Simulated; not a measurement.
# ZrO2 (P4_2/mnm), random displacements

These are results of an electronic-structure code, DFT r2SCAN, scalar-relativistic, plane waves, PAW, not measurements. Settings: plane waves to 500 eV, k-mesh 6×6×8 (Γ-centred), Gaussian smearing 0.05 eV. No spin polarisation. Energies are free energies at this smearing, counted from the undisturbed cell; pressure is positive in compression.

Zero of the scan (relaxed at this level; this rutile-type form isn't the usual structure):

```xyz
6
Lattice="4.8677 0.0000 0.0000 0.0000 4.8677 0.0000 0.0000 0.0000 3.2570" Properties=species:S:1:pos:R:3 pbc="T T T"
Zr    0.0000    0.0000    0.0000
Zr    2.4338    2.4338    1.6285
O     3.3793    1.4883    0.0000
O     0.9455    0.9455    1.6285
O     3.9221    3.9221    1.6285
O     1.4883    3.3793    0.0000
```

The atoms are displaced (Å, in the unstrained cell):

```
atom ux uy uz
 Zr1  -0.118   0.215  -0.201
 Zr2  -0.083  -0.328  -0.173
  O3   0.180   0.054   0.004
  O4   0.052   0.108  -0.068
  O5   0.077  -0.060   0.005
  O6  -0.108   0.011   0.433
```

Strain (Voigt, engineering shear): (0.0010, 0.0003, -0.0045, -0.0061, -0.0094, 0.0063).

(1) What are the energy change, the stress and the forces?

Results:

(1) ΔE = 639.9 meV/atom; stress (xx, yy, zz, yz, xz, xy; compression positive) (37.16, 17.15, 12.01, 0.94, -6.93, 2.75) GPa; gap on the mesh 2.92 eV.
```csv
atom,Fx (eV/Å),Fy,Fz
Zr1,3.45,-8.86,0.29
Zr2,5.61,9.12,1.37
O3,-3.30,2.79,-0.81
O4,-5.90,-5.26,0.68
O5,-0.39,2.14,0.31
O6,0.54,0.07,-1.83
```

Cost: 1 run of about 1.5 core-minutes, on Arm Neoverse V2 (shared hosts).